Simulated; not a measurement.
Band structure of LuAs

```
Lu As
1.0
     0.00000    2.83819    2.83819
     2.83819    0.00000    2.83819
     2.83819    2.83819    0.00000
Lu As
1 1
Direct
  0.50000 0.50000 0.50000
  0.00000 0.00000 0.00000
```

Atoms are numbered in the order listed.

The conventional cell has a = 5.676 Å, b = 5.676 Å, c = 5.676 Å, α = 90.00°, β = 90.00°, γ = 90.00°. Lu (atom 1) is surrounded by 6 As at 2.84 Å. Around As (atom 2) lie 6 Lu at 2.84 Å.

The cell is the one relaxed in the Materials Project (mp-2017), not relaxed further here; entries there can be hypothetical.

No spin–orbit coupling, which matters for the heavy atoms here.

The calculation used DFT, r2SCAN, all-electron LAPW, scalar-relativistic.

Settings: a Γ-centred 10×10×10 k mesh, Fermi–Dirac smearing of 0.08 eV, basis error target 0.5 meV/atom, no spin polarisation.

Points in fractions of the reciprocal vectors of this cell: Γ (0, 0, 0), X (0.5, 0, 0.5), U (0.625, 0.25, 0.625), K (0.375, 0.375, 0.75), L (0.5, 0.5, 0.5), W (0.5, 0.25, 0.75). The path joins them by straight lines in the order Γ–X–U–K–Γ–L–W–X; legs that retrace an earlier one aren't tabulated. Energies are in eV from the Fermi level.

Metal or insulator at this level of theory?

No gap opens: metallic or semimetallic.

Tabulate bands 29 to 35, counted from the lowest band of the run, along the path.


```json
{"k (1/Å)": "0.00", "point": "Γ", "band 29": "-5.00", "band 30": "0.47", "band 31": "0.47", "band 32": "0.47", "band 33": "1.72", "band 34": "1.72", "band 35": "1.72"}
{"k (1/Å)": "0.16", "point": "", "band 29": "-5.00", "band 30": "-0.47", "band 31": "0.14", "band 32": "0.14", "band 33": "1.57", "band 34": "2.21", "band 35": "2.21"}
{"k (1/Å)": "0.32", "point": "", "band 29": "-5.00", "band 30": "-1.81", "band 31": "-0.33", "band 32": "-0.33", "band 33": "1.19", "band 34": "2.74", "band 35": "3.13"}
{"k (1/Å)": "0.47", "point": "", "band 29": "-5.01", "band 30": "-2.88", "band 31": "-0.69", "band 32": "-0.69", "band 33": "0.73", "band 34": "2.96", "band 35": "3.95"}
{"k (1/Å)": "0.63", "point": "", "band 29": "-5.01", "band 30": "-3.54", "band 31": "-0.92", "band 32": "-0.92", "band 33": "0.29", "band 34": "3.23", "band 35": "4.31"}
{"k (1/Å)": "0.79", "point": "", "band 29": "-5.01", "band 30": "-3.76", "band 31": "-1.03", "band 32": "-1.03", "band 33": "-0.05", "band 34": "3.48", "band 35": "4.31"}
{"k (1/Å)": "0.95", "point": "", "band 29": "-5.01", "band 30": "-3.66", "band 31": "-1.07", "band 32": "-1.07", "band 33": "-0.27", "band 34": "3.67", "band 35": "3.71"}
{"k (1/Å)": "1.11", "point": "X", "band 29": "-5.01", "band 30": "-3.56", "band 31": "-1.08", "band 32": "-1.08", "band 33": "-0.34", "band 34": "3.36", "band 35": "3.75"}
{"k (1/Å)": "1.16", "point": "", "band 29": "-5.01", "band 30": "-3.55", "band 31": "-1.23", "band 32": "-1.10", "band 33": "-0.21", "band 34": "3.41", "band 35": "3.79"}
{"k (1/Å)": "1.22", "point": "", "band 29": "-5.01", "band 30": "-3.54", "band 31": "-1.55", "band 32": "-1.16", "band 33": "0.04", "band 34": "3.56", "band 35": "3.92"}
{"k (1/Å)": "1.27", "point": "", "band 29": "-5.01", "band 30": "-3.51", "band 31": "-1.92", "band 32": "-1.26", "band 33": "0.31", "band 34": "3.79", "band 35": "4.12"}
{"k (1/Å)": "1.33", "point": "", "band 29": "-5.01", "band 30": "-3.48", "band 31": "-2.30", "band 32": "-1.37", "band 33": "0.59", "band 34": "4.05", "band 35": "4.39"}
{"k (1/Å)": "1.39", "point": "", "band 29": "-5.01", "band 30": "-3.43", "band 31": "-2.67", "band 32": "-1.50", "band 33": "0.88", "band 34": "4.30", "band 35": "4.72"}
{"k (1/Å)": "1.44", "point": "", "band 29": "-5.01", "band 30": "-3.37", "band 31": "-3.03", "band 32": "-1.63", "band 33": "1.18", "band 34": "4.50", "band 35": "4.93"}
{"k (1/Å)": "1.50", "point": "U", "band 29": "-5.00", "band 30": "-3.36", "band 31": "-3.30", "band 32": "-1.76", "band 33": "1.51", "band 34": "4.63", "band 35": "4.77"}
{"k (1/Å)": "1.60", "point": "", "band 29": "-5.00", "band 30": "-3.54", "band 31": "-3.20", "band 32": "-1.90", "band 33": "1.81", "band 34": "4.48", "band 35": "4.62"}
{"k (1/Å)": "1.69", "point": "", "band 29": "-5.00", "band 30": "-3.67", "band 31": "-3.06", "band 32": "-2.13", "band 33": "2.28", "band 34": "4.02", "band 35": "4.53"}
{"k (1/Å)": "1.79", "point": "", "band 29": "-5.00", "band 30": "-3.74", "band 31": "-2.93", "band 32": "-2.32", "band 33": "2.82", "band 34": "3.49", "band 35": "4.48"}
{"k (1/Å)": "1.89", "point": "", "band 29": "-5.00", "band 30": "-3.74", "band 31": "-2.93", "band 32": "-2.32", "band 33": "2.82", "band 34": "3.49", "band 35": "4.48"}
{"k (1/Å)": "1.98", "point": "", "band 29": "-5.00", "band 30": "-3.67", "band 31": "-3.06", "band 32": "-2.13", "band 33": "2.28", "band 34": "4.02", "band 35": "4.53"}
{"k (1/Å)": "2.08", "point": "", "band 29": "-5.00", "band 30": "-3.54", "band 31": "-3.20", "band 32": "-1.90", "band 33": "1.81", "band 34": "4.48", "band 35": "4.62"}
{"k (1/Å)": "2.18", "point": "K", "band 29": "-5.00", "band 30": "-3.36", "band 31": "-3.30", "band 32": "-1.76", "band 33": "1.51", "band 34": "4.63", "band 35": "4.77"}
{"k (1/Å)": "2.34", "point": "", "band 29": "-5.00", "band 30": "-4.09", "band 31": "-3.01", "band 32": "-2.06", "band 33": "2.65", "band 34": "4.20", "band 35": "4.62"}
{"k (1/Å)": "2.51", "point": "", "band 29": "-5.01", "band 30": "-4.25", "band 31": "-2.61", "band 32": "-2.15", "band 33": "3.58", "band 34": "3.89", "band 35": "4.35"}
{"k (1/Å)": "2.68", "point": "", "band 29": "-5.00", "band 30": "-3.83", "band 31": "-2.07", "band 32": "-1.99", "band 33": "2.97", "band 34": "3.79", "band 35": "3.82"}
{"k (1/Å)": "2.85", "point": "", "band 29": "-5.00", "band 30": "-2.96", "band 31": "-1.57", "band 32": "-1.41", "band 33": "2.45", "band 34": "3.21", "band 35": "3.32"}
{"k (1/Å)": "3.01", "point": "", "band 29": "-5.00", "band 30": "-1.77", "band 31": "-0.90", "band 32": "-0.67", "band 33": "2.05", "band 34": "2.61", "band 35": "2.66"}
{"k (1/Å)": "3.18", "point": "", "band 29": "-5.00", "band 30": "-0.42", "band 31": "-0.07", "band 32": "0.06", "band 33": "1.80", "band 34": "2.05", "band 35": "2.09"}
{"k (1/Å)": "3.35", "point": "Γ", "band 29": "-5.00", "band 30": "0.47", "band 31": "0.47", "band 32": "0.47", "band 33": "1.72", "band 34": "1.72", "band 35": "1.72"}
{"k (1/Å)": "3.49", "point": "", "band 29": "-5.00", "band 30": "-0.17", "band 31": "0.11", "band 32": "0.11", "band 33": "1.86", "band 34": "1.86", "band 35": "1.96"}
{"k (1/Å)": "3.62", "point": "", "band 29": "-5.00", "band 30": "-1.28", "band 31": "-0.52", "band 32": "-0.52", "band 33": "2.14", "band 34": "2.14", "band 35": "2.17"}
{"k (1/Å)": "3.76", "point": "", "band 29": "-5.00", "band 30": "-2.42", "band 31": "-1.13", "band 32": "-1.13", "band 33": "2.35", "band 34": "2.54", "band 35": "2.54"}
{"k (1/Å)": "3.90", "point": "", "band 29": "-5.00", "band 30": "-3.46", "band 31": "-1.63", "band 32": "-1.63", "band 33": "2.61", "band 34": "3.07", "band 35": "3.07"}
{"k (1/Å)": "4.03", "point": "", "band 29": "-5.00", "band 30": "-4.32", "band 31": "-2.00", "band 32": "-2.00", "band 33": "3.01", "band 34": "3.67", "band 35": "3.67"}
{"k (1/Å)": "4.17", "point": "", "band 29": "-5.00", "band 30": "-4.86", "band 31": "-2.23", "band 32": "-2.23", "band 33": "3.57", "band 34": "4.23", "band 35": "4.23"}
{"k (1/Å)": "4.31", "point": "L", "band 29": "-4.99", "band 30": "-4.98", "band 31": "-2.31", "band 32": "-2.31", "band 33": "4.13", "band 34": "4.49", "band 35": "4.49"}
{"k (1/Å)": "4.42", "point": "", "band 29": "-5.00", "band 30": "-4.99", "band 31": "-2.35", "band 32": "-2.29", "band 33": "3.91", "band 34": "4.40", "band 35": "4.55"}
{"k (1/Å)": "4.53", "point": "", "band 29": "-4.99", "band 30": "-4.94", "band 31": "-2.46", "band 32": "-2.24", "band 33": "3.67", "band 34": "4.02", "band 35": "4.62"}
{"k (1/Å)": "4.64", "point": "", "band 29": "-4.99", "band 30": "-4.69", "band 31": "-2.61", "band 32": "-2.19", "band 33": "3.50", "band 34": "3.56", "band 35": "4.72"}
{"k (1/Å)": "4.76", "point": "", "band 29": "-4.99", "band 30": "-4.32", "band 31": "-2.75", "band 32": "-2.19", "band 33": "3.18", "band 34": "3.39", "band 35": "4.79"}
{"k (1/Å)": "4.87", "point": "", "band 29": "-5.00", "band 30": "-3.87", "band 31": "-2.88", "band 32": "-2.30", "band 33": "3.01", "band 34": "3.32", "band 35": "4.59"}
{"k (1/Å)": "4.98", "point": "", "band 29": "-5.00", "band 30": "-3.40", "band 31": "-2.96", "band 32": "-2.55", "band 33": "3.08", "band 34": "3.28", "band 35": "4.05"}
{"k (1/Å)": "5.09", "point": "W", "band 29": "-5.00", "band 30": "-2.98", "band 31": "-2.98", "band 32": "-2.89", "band 33": "3.28", "band 34": "3.28", "band 35": "3.67"}
{"k (1/Å)": "5.17", "point": "", "band 29": "-5.00", "band 30": "-3.15", "band 31": "-2.82", "band 32": "-2.78", "band 33": "2.68", "band 34": "3.66", "band 35": "3.84"}
{"k (1/Å)": "5.25", "point": "", "band 29": "-5.00", "band 30": "-3.28", "band 31": "-2.62", "band 32": "-2.55", "band 33": "2.07", "band 34": "3.64", "band 35": "4.34"}
{"k (1/Å)": "5.33", "point": "", "band 29": "-5.01", "band 30": "-3.39", "band 31": "-2.31", "band 32": "-2.28", "band 33": "1.47", "band 34": "3.62", "band 35": "4.75"}
{"k (1/Å)": "5.41", "point": "", "band 29": "-5.01", "band 30": "-3.46", "band 31": "-1.97", "band 32": "-1.92", "band 33": "0.90", "band 34": "3.58", "band 35": "4.81"}
{"k (1/Å)": "5.49", "point": "", "band 29": "-5.01", "band 30": "-3.52", "band 31": "-1.63", "band 32": "-1.53", "band 33": "0.37", "band 34": "3.53", "band 35": "4.25"}
{"k (1/Å)": "5.57", "point": "", "band 29": "-5.01", "band 30": "-3.55", "band 31": "-1.28", "band 32": "-1.21", "band 33": "-0.10", "band 34": "3.44", "band 35": "3.85"}
{"k (1/Å)": "5.64", "point": "X", "band 29": "-5.01", "band 30": "-3.56", "band 31": "-1.08", "band 32": "-1.08", "band 33": "-0.34", "band 34": "3.36", "band 35": "3.75"}
```

Cost: the run behind this (2 atoms in its input) needed 41 s of wall time on one thread of Arm Neoverse V2, with a peak memory of 0.5 GiB. Command: `dft run input.yaml --threads 1 --pin off --max-ram 2048MiB --backend cpu --events-out ev --progress --plain --runs-dir out`. The host was shared, so the time is rough. The program was a development build.
